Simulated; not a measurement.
Bands of Zr2Au

```
Zr Au
1.0
    -1.63600    1.63600    5.75000
     1.63600   -1.63600    5.75000
     1.63600    1.63600   -5.75000
Zr Au
2 1
Direct
  0.34000 0.34000 0.00000
  0.66000 0.66000 0.00000
  0.00000 0.00000 0.00000
```

Atom numbers follow the list: Zr1, Zr2, Au3.

The geometry is COD entry 1510330, unchecked; take it as a test cell.

Spin polarisation is left out, and whether a magnetic state lies lower isn't shown here.

Spin–orbit coupling is left out, though it moves levels of the heavy atoms by tenths of an eV or more.

These are results of an electronic-structure code, DFT, PBE, all-electron LAPW, scalar-relativistic, not measurements.

The runs use a Γ-centred 17×17×17 k mesh, Fermi–Dirac smearing of 0.05 eV, basis error target 0.5 meV/atom, no spin polarisation.

Points in fractions of the reciprocal vectors of this cell: Γ (0, 0, 0), X (0, 0, 0.5), P (0.25, 0.25, 0.25), N (0, 0.5, 0), M (0.5, 0.5, -0.5), S (0.27, 0.73, -0.27), S0 (-0.27, 0.27, 0.27). The path joins them by straight lines in the order Γ–X–P–N–Γ–M–S–S0–Γ; legs that retrace an earlier one aren't tabulated. Energies are in eV from the Fermi level.

Q: Is there a gap?

A: none: with an odd electron count and no spin polarisation the bands can't all be full, a metal in this set-up (spin order or a larger cell could open a gap).

Q: List the levels between -5 and 5 eV at the symmetry points.

A: 
Γ: -4.72 (×2), -4.34, -3.28, -2.00, -0.58, 0.61, 1.65 (×2), 2.47, 2.53 (×2), 2.90, 3.11, 4.20
X: -3.55, -2.58, -2.29, -2.17, -1.13, -0.77, 1.35, 1.88, 3.88, 3.95, 4.40
P: -3.55, -2.55, -2.18, -1.93 (×2), 0.41 (×2), 2.40, 2.69
N: -4.84, -4.81, -3.27, -2.74, -1.20, -0.96, 0.39, 0.44, 0.72, 0.80, 1.45, 3.62, 4.24, 4.64
M: -4.72 (×2), -4.71, -4.33, -1.51, -0.67, 0.01, 0.82 (×2), 2.90, 3.01, 4.44 (×3), 4.74
S: -4.87, -4.82, -3.53, -2.19, -1.50, -0.69, -0.11, 0.46, 0.87, 0.99, 1.43, 3.62, 4.06, 4.66
S0: -4.87, -4.82, -3.53, -2.19, -1.50, -0.69, -0.11, 0.46, 0.87, 0.99, 1.43, 3.62, 4.06, 4.66

The run behind this (3 atoms in its input) took 6.7 min of wall time on one thread of Arm Neoverse V2. Command: `dft run input.yaml --threads 1 --pin off --max-ram 3072MiB --backend cpu --events-out ev --progress --plain --runs-dir out`. The host was shared, so the time is rough. The program was a development build.
